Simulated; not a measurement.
What does this script print? It uses the Python package of the program (0.2.0).

`gase_berry.py`:
```python
# -*- coding: utf-8 -*-
"""Change of polarisation in GaSe when one atom moves."""

import dft as az
import numpy as np

crystal = (
    az.Lattice.of((1.88709, 1.089512, 8.704699), (-1.88709, 1.089512, 8.704699), (0.0, -2.179024, 8.704699))
    .atom("Ga", (0.953187, 0.953187, 0.953187))
    .atom("Ga", (0.04646, 0.04646, 0.04646))
    .atom("Se", (0.242328, 0.242328, 0.242328))
    .atom("Se", (0.424025, 0.424025, 0.424025))
)

def solve(structure):
    return (
        structure.calculation()
        .basis(550)
        .kpoints(mesh=(6, 6, 6))
        .functional("pbesol")
        .occupations("fixed")
        .polarization()
        .run()
        .polarization()
    )


vectors = np.array(crystal.lattice.vectors)
shifted = crystal.move(3, to=np.array(crystal.sites[3].position) + 0.03 * np.linalg.inv(vectors)[1])
before, after = solve(crystal), solve(shifted)
for label, p in (("as typed", before), ("shifted", after)):
    print(label, "reduced polarisation:", [round(axis.reduced, 4) for axis in p.axes], "modulo", p.modulus)
# take the change on the nearest branch, then turn it into a dipole per cell
change = np.array([b.reduced - a.reduced for a, b in zip(before.axes, after.axes)])
change -= before.modulus * np.round(change / before.modulus)
dipole = change @ vectors
print("dipole change (e A):", np.round(dipole, 4) + 0.0)
print("column of the Born charge of", crystal.sites[3].symbol, "for a shift along y:", np.round(dipole / 0.03, 2) + 0.0)
```

Running `python gase_berry.py` prints:
```text
as typed reduced polarisation: [23.6666, 23.6666, 23.6666] modulo 1
shifted reduced polarisation: [23.6564, 23.6564, 23.6871] modulo 1
dipole change (e A): [ 0.     -0.0669 -0.0001]
column of the Born charge of Se for a shift along y: [ 0.   -2.23  0.  ]
```

Caveats:
- This cell is a computed structure, which may not be the phase found in nature.
- Polarisation is defined up to a quantum, so only the change along a continuous path has meaning.
- Finished in 94 s on 1 thread of Arm Neoverse V2, on a shared host, peak memory 0.76 GiB.

(A comment or docstring line of the script was reworded after the run, the code is as it ran; lines on the test bed's own set-up are left out of the output.)
